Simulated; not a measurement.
FeSb under changes of volume

One of the cells (18.308 Å³/atom); the others are scaled copies at fixed shape and fractional positions:

```
Sb Fe
1.0
     4.06000    0.00000    0.00000
    -2.03000    3.51606    0.00000
     0.00000    0.00000    5.13000
Sb Fe
2 2
Cartesian
  2.0300 1.1720 3.8475
  0.0000 2.3440 1.2825
  0.0000 0.0000 2.5650
  0.0000 0.0000 0.0000
```

| Quantity | Value |
| --- | --- |
| Program | unnamed code |
| Functional | PBEsol |
| Potentials or basis | all-electron LAPW, scalar-relativistic |
| Cutoff | 285 eV (chosen from the basis error) |
| Basis error allowed | 0.001 eV/atom |
| k mesh | 8 × 8 × 5 |
| Occupations | fermi-dirac, width 0.05 eV |
| Spin | collinear spin, ferromagnetic start |
| Starting moments | [0.0, 0.0, 3.0, 3.0] μB |

| volume (Å³/atom) | energy over the lowest point (meV/atom) | pressure (GPa) | moment (μB per cell) |
| --- | --- | --- | --- |
| 17.209 | 0.00 | -4.0 | 2.32 |
| 17.576 | 12.56 | -6.3 | 2.44 |
| 17.942 | 29.68 | -8.0 | 2.68 |
| 18.308 | ? | ? | ? |
| 18.674 | 71.65 | -10.2 | 3.23 |
| 19.040 | 96.46 | -11.1 | 3.43 |
| 19.406 | 123.00 | -11.4 | 3.77 |

**Question.** What does the run at 18.308 Å³/atom give?

**Answer.** Energy over the lowest point 49.51 meV/atom; pressure -9.1 GPa; moment 3.00 μB per cell.

Worked out: A Birch-Murnaghan fit of order 3 (a polynomial in V^(-2/3)) to the other rows has no minimum within the range. It gives 49.26 meV/atom at 18.308 Å³/atom, against the run's 49.51, and -dE/dV = -9.3 GPa, against -9.1. A parabola through the other rows of the moment, of slope 0.671 μB per Å³/atom there, gives 2.92 μB, against the run's 3.00.

Energies are extrapolated to zero smearing.

Caveats: only a ferromagnetic start was run, and an antiferromagnetic order may lie lower in energy.

Run times: 7 timed runs behind this (PBEsol single point; inputs of 4 atoms) took 37 to 44 s of wall time each (median 42 s), on 4 threads of Arm Neoverse N1. Launch command: `dft run input.yaml --threads 4 --pin off --max-ram 12288MiB --backend cpu --events-out ev --progress --plain --runs-dir out`. The hosts were shared, so the times are rough. The program was a development build.
